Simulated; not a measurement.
Runs of the program on LaSe. Symmetry: Pm-3m, No. 221, cubic system. Conventional cell: a = 3.714 Å, b = 3.714 Å, c = 3.714 Å, α = 90.00°, β = 90.00°, γ = 90.00°. La (site symmetry m-3m) is surrounded by 8 Se at 3.22 Å. Se (site symmetry m-3m) has 8 La at 3.22 Å as nearest neighbours. The cell comes from a database or a generator and needn't be the stable form of this composition.

| task | level | potentials or basis | cell | k mesh | cutoff (eV) | smearing | basis error allowed | mesh quality | gap on the mesh (eV) | pressure (GPa) |
| --- | --- | --- | --- | --- | --- | --- | --- | --- | --- | --- |
| electrostatic potential | BLYP | all-electron PAW datasets made for the crystal | as given | 7 × 7 × 7 | 280 | gaussian 0.05 eV | - | not flagged | none | 4.7 |
| relaxation of cell and atoms | PBEsol+D4 | all-electron LAPW, scalar-relativistic | relaxed | 7 × 7 × 7 | - | gaussian 0.05 eV | 0.001 eV/atom | not flagged | - | 0.0 |
| single point | RPBE | all-electron LAPW, scalar-relativistic | as given | 7 × 7 × 7 | 152 | gaussian 0.1 eV | 0.001 eV/atom | not flagged | none | (a) |
| single point | PBE | all-electron LAPW, scalar-relativistic | as given | 7 × 7 × 7 | 151 | gaussian 0.1 eV | 0.001 eV/atom | not flagged | none | 0.0 |
| single point | PBE | all-electron LAPW, scalar-relativistic | as given | 4 × 4 × 4 | 127 | fermi-dirac 0.02 eV | 0.004 eV/atom | coarse | none | 0.0 |
| single point | PBE | all-electron LAPW, scalar-relativistic | as given | 7 × 7 × 7 | 151 | gaussian 0.05 eV | 0.001 eV/atom | not flagged | none | -0.1 |

Alike in all rows: no spin polarisation.

Q: Fill in the values left out.

A: (a) 1.9.

Caveats: some runs use coarse meshes; the k mesh is thin for a metal, which can move the energy by tens of meV per atom (some runs).

A k mesh can miss the band edges, and the runs leave out spin-orbit coupling on La, Se.

A gap of «none» marks a metal or a gap under the smearing width.

The runs don't all hold the same shells in valence.

Run times: 6 timed runs behind this (inputs of 2 atoms) needed 2.3 to 17 s of wall time each (median 4.9 s), on 2 threads of Arm Neoverse N1. Among them: PBE single point (3 runs), 2.3 to 5.2 s each; RPBE single point, 5.3 s; PBEsol+D4 cell relaxation, 17 s. Launch command: `dft run input.yaml --threads 2 --pin off --max-ram 6144MiB --backend cpu --events-out ev --progress --plain --runs-dir out`. The times give a sense of scale, and aren't a controlled comparison. The hosts were shared, and the program was a development build.
